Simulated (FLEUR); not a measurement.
# NiI2 (R-3m) in FLEUR: single point with PBEsol

Aim: the single point of NiI2 with PBEsol.

Program: FLEUR MaX-R8.1 (later development tree). These are calculated values, not measurements. Logs are shortened: lines on timing, memory, paths and dates and some standing lists are left out, and cuts for length are marked.

## 1. The crystal as given

It takes space group R-3m (No. 166, trigonal). The conventional cell has a = 3.892 Å, b = 3.892 Å, c = 19.634 Å, α = 90.00°, β = 90.00°, γ = 120.00°. I (site symmetry 3m) has 3 Ni at 2.78 Å as nearest neighbours. Ni (site symmetry -3m) is surrounded by 6 I at 2.78 Å.

## 2. Single point, PBEsol, collinear spin, ferromagnetic start

Input file inp.xml:

```xml
<?xml version="1.0" encoding="UTF-8" standalone="no"?>
<fleurInput fleurInputVersion="0.39">
   <comment>
      NiI2                                                                                                
   </comment>
   <calculationSetup>
      <cutoffs Kmax="4.28" Gmax="13.3" GmaxXC="13.3" numbands="0"/>
      <scfLoop itmax="60" minDistance="0.00001" maxIterBroyd="15" imix="Anderson" alpha="0.05" precondParam="0.0" spinf="2.0" sdNocoIR="T"/>
      <coreElectrons ctail="T" frcor="F" kcrel="0" coretail_lmax="0"/>
      <xcFunctional name="PBEs" relativisticCorrections="F"/>
      <magnetism jspins="2"/>
      <soc l_soc="F" theta="0.0" phi="0.0" spav="F"/>
      <expertModes spex="0" secvar="F"/>
      <geometryOptimization l_f="T" forcealpha="1.0" forcemix="BFGS" epsdisp="0.0005" epsforce="0.0002"/>
      <ldaU l_linMix="F" mixParam="0.05" spinf="1.0"/>
   </calculationSetup>
   <cell>
      <bzIntegration valenceElectrons="64.0" mode="hist" fermiSmearingEnergy="0.00183747">
         <kPointListSelection listName="default-1"/>
         <!-- k-points included here -->
         <xi:include xmlns:xi="http://www.w3.org/2001/XInclude" href="kpts.xml"> </xi:include>
      </bzIntegration>
      <!-- symmetry operations included here -->
      <xi:include xmlns:xi="http://www.w3.org/2001/XInclude" href="sym.xml"> </xi:include>
      <bulkLattice scale="1.0">
         <bravaisMatrix>
            <row-1>    3.6774070384715998     2.1231519435001220    12.3676275768617909</row-1>
            <row-2>   -3.6774070384715998     2.1231519435001220    12.3676275768617909</row-2>
            <row-3>    0.0000000000000000    -4.2463038871892165    12.3676275768617909</row-3>
         </bravaisMatrix>
      </bulkLattice>
   </cell>
   <atomSpecies>
      <species name="Iodine (I)" element="I" atomicNumber="53">
         <mtSphere radius="2.43" gridPoints="827" logIncrement="0.016"/>
         <atomicCutoffs lmax="10" lnonsphr="10"/>
         <electronConfig flipSpins="F">
            <coreConfig>(1s1/2) (2s1/2) (2p1/2) (2p3/2) (3s1/2) (3p1/2) (3p3/2) (4s1/2) (3d3/2) (3d5/2)</coreConfig>
            <valenceConfig>(4p1/2) (4p3/2) (5s1/2) (4d3/2) (4d5/2) (5p1/2) (5p3/2)</valenceConfig>
            <stateOccupation state="(5p1/2)" spinUp="0.833333" spinDown="0.833333"/>
            <stateOccupation state="(5p3/2)" spinUp="1.666667" spinDown="1.666667"/>
         </electronConfig>
         <energyParameters s="5" p="5" d="5" f="4"/>
         <lo type="SCLO" l="1" n="4" eDeriv="0"/>
         <lo type="SCLO" l="1" n="4" eDeriv="1"/>
         <lo type="SCLO" l="2" n="4" eDeriv="0"/>
         <lo type="SCLO" l="2" n="4" eDeriv="1"/>
         <lo type="SCLO" l="0" n="5" eDeriv="2"/>
         <lo type="SCLO" l="3" n="4" eDeriv="2"/>
      </species>
      <species name="Nickel (Ni1.001" element="Ni" atomicNumber="28">
         <mtSphere radius="2.29" gridPoints="781" logIncrement="0.016"/>
         <atomicCutoffs lmax="9" lnonsphr="9"/>
         <electronConfig flipSpins="F">
            <coreConfig>(1s1/2) (2s1/2) (2p1/2) (2p3/2)</coreConfig>
            <valenceConfig>(3s1/2) (3p1/2) (3p3/2) (4s1/2) (3d3/2) (3d5/2)</valenceConfig>
            <stateOccupation state="(3d3/2)" spinUp="1.6" spinDown="1.6"/>
            <stateOccupation state="(3d5/2)" spinUp="2.9005" spinDown="1.8995"/>
         </electronConfig>
         <energyParameters s="4" p="4" d="3" f="4"/>
         <lo type="SCLO" l="0" n="3" eDeriv="0"/>
         <lo type="SCLO" l="1" n="3" eDeriv="0"/>
         <lo type="SCLO" l="1" n="3" eDeriv="1"/>
         <lo type="SCLO" l="2" n="3" eDeriv="2"/>
         <lo type="SCLO" l="3" n="4" eDeriv="2"/>
      </species>
   </atomSpecies>
   <atomGroups>
      <atomGroup species="Iodine (I)">
         <relPos label="                   1">-1.000/4.000 -1.000/4.000 -1.000/4.000</relPos>
         <relPos label="                   2">1.000/4.000 1.000/4.000 1.000/4.000</relPos>
         <force calculate="T" relaxXYZ="TTT"/>
      </atomGroup>
      <atomGroup species="Nickel (Ni1.001">
         <relPos label="                   3">.0000000000 .0000000000 .0000000000</relPos>
         <force calculate="T" relaxXYZ="TTT"/>
      </atomGroup>
   </atomGroups>
   <output dos="F" band="F" slice="F">
      <checks vchk="F" cdinf="F"/>
      <bandDOS minEnergy="-.5*Htr" maxEnergy="0.5*Htr" sigma="0.015" storeEVData="T"/>
      <vacuumDOS vacdos="F" integ="F" star="F" nstars="0" locx1="0.0" locy1="0.0" locx2="0.0" locy2="0.0" nstm="0" tworkf="0.0"/>
      <unfoldingBand unfoldBand="F" supercellX="1" supercellY="1" supercellZ="1"/>
      <plotting iplot="0" polar="F">
         <plot TwoD="T" vec1="  1.0  0.0  0.0" vec2="  0.0  1.0  0.0" vec3="  0.0  0.0  1.0" zero="  0.0  0.0  0.0" file="plot"/>
      </plotting>
      <chargeDensitySlicing numkpt="0" minEigenval="0.0" maxEigenval="0.0" nnne="0" pallst="F"/>
      <specialOutput eonly="F"/>
      <moessbauerParams electricFieldGradient="T" isomerShift="T" coreHyperfine="T" valenceHyperfine="T"/>
      <magneticCircularDichroism mcd="F" energyLo="-10.0" energyUp="0.0"/>
   </output>
  <!-- We include the file relax.xml here to enable relaxations (see documentation) -->
  <xi:include xmlns:xi="http://www.w3.org/2001/XInclude" href="relax.xml"> <xi:fallback/> </xi:include>
</fleurInput>
```

Input file crystal.txt:

```
NiI2
&input cartesian=F /
1.9460000000  1.1235236238  6.5446666667
-1.9460000000  1.1235236238  6.5446666667
0.0000000000  -2.2470472477  6.5446666667
1.8897261246
1.0 1.0 1.0

3
53 0.7500000000  0.7500000000  0.7500000000
53 0.2500000000  0.2500000000  0.2500000000
28 0.0000000000  0.0000000000  0.0000000000 : 1.001

&kpt div1=8 div2=8 div3=8 gamma=T /
```

Potentials or basis: all-electron, FLAPW.

On the command line:

```
> inpgen -f crystal.txt -profile fastHighL
> # inp.xml edited to the form shown
> mpirun -n 4 fleur_MPI -pe_per_kpt 1
```

The log of the run:

```text
Welcome to FLEUR        (www.flapw.de)
      MaX-Release 8.1          (www.max-centre.eu)

 ========== k-point set info ==========
 Selected k-point list: default-1
 k-point list type: mesh
 8 x 8 x 8
 Number of k points: 65

 ------------Calculation Setup---------------------------
 Number of MPI-tasks      :            4
 Number of PE/node        :            4
 Number of OMP-threads    :            1
 Using exactly            1  PE per kpt
 Using exactly            1  PE per kpt
 k-points in parallel     :            4
 Using exactly            1  PE per kpt
 Using exactly            1  PE per kpt
 pe's per k-point         :            1
 No of k-point loops      :           16
 Info/Warning             : your k-point parallelism is not fully load-balanced
 Eigenvalue solver        :       lapack
 Number of basis functions:          907
 Approximate size of matrices (H+S) per k-point:         0.012 GB
 --------------------------------------------------------
 Iteration:     1   Distance:      22.59930303 me/bohr^3
 Iteration:     2   Distance:      13.41754261 me/bohr^3
 Iteration:     3   Distance:      10.48143218 me/bohr^3
 Iteration:     4   Distance:       9.14826582 me/bohr^3
 Iteration:     5   Distance:       4.24259178 me/bohr^3
 Iteration:     6   Distance:      11.76729202 me/bohr^3
 Iteration:     7   Distance:      11.13520859 me/bohr^3
 Iteration:     8   Distance:       7.39093686 me/bohr^3
 Iteration:     9   Distance:       7.50086779 me/bohr^3
 Iteration:    10   Distance:       4.02553472 me/bohr^3
[... 8 lines left out ...]
 Iteration:    19   Distance:       0.01993005 me/bohr^3
 Iteration:    20   Distance:       0.00610813 me/bohr^3
 Iteration:    21   Distance:       0.00205095 me/bohr^3
 Iteration:    22   Distance:       0.00070337 me/bohr^3
 Iteration:    23   Distance:       0.00056358 me/bohr^3
 Iteration:    24   Distance:       0.00032444 me/bohr^3
 Iteration:    25   Distance:       0.00017468 me/bohr^3
 Iteration:    26   Distance:       0.00015513 me/bohr^3
 Iteration:    27   Distance:       0.00003152 me/bohr^3
 Iteration:    28   Distance:       0.00000290 me/bohr^3

 Reset of history

 ********************************************************************
 Run finished successfully
 Stop message:
   Structural relaxation: new displacements generated
 ********************************************************************
```

Run time: 12 min. Hardware: 4 MPI ranks of Arm Neoverse V1, shared host.

What came out:

```yaml
Free_energy: -428623.1074 eV
Largest_force: 1.027 eV/Å
Band_gap_on_the_k_mesh: none (metal or under the smearing width)
Net_moment: 1.91 μB per cell
Site_moments: I +0.23; Ni +1.24 μB
Valence_electrons_inside_the_program's_atomic_spheres: I 20.37; Ni 16.73 (radii I 2.43, Ni 2.29 bohr)
```

Forces on the atoms (eV/Å):
```
I    0.000  0.000 -1.027
I    0.000  0.000  1.027
Ni   0.000  0.000  0.000
```

Core levels (eV from the Fermi level):
| atom | levels |
| --- | --- |
| 1 I | 1s1/2 -32940.2, 2s1/2 -5083.8, 2p1/2 -4770.2, 2p3/2 -4471.6, 3s1/2 -1021.8, 3p1/2 -892.1, 3p3/2 -836.0, 4s1/2 -175.0, 3d3/2 -607.3, 3d5/2 -595.4 |
| 2 I | 1s1/2 -32940.2, 2s1/2 -5083.8, 2p1/2 -4770.2, 2p3/2 -4471.6, 3s1/2 -1021.8, 3p1/2 -892.1, 3p3/2 -836.0, 4s1/2 -175.0, 3d3/2 -607.3, 3d5/2 -595.4 |
| 3 Ni | 1s1/2 -8194.7, 2s1/2 -972.8, 2p1/2 -847.8, 2p3/2 -830.4 |

Caveat: semilocal functionals often make such compounds metallic where correlation or magnetic order opens a gap, which also shifts bond lengths; forces of over 1 eV/Å show positions far from the minimum, so gaps and moduli don't describe the material at rest.
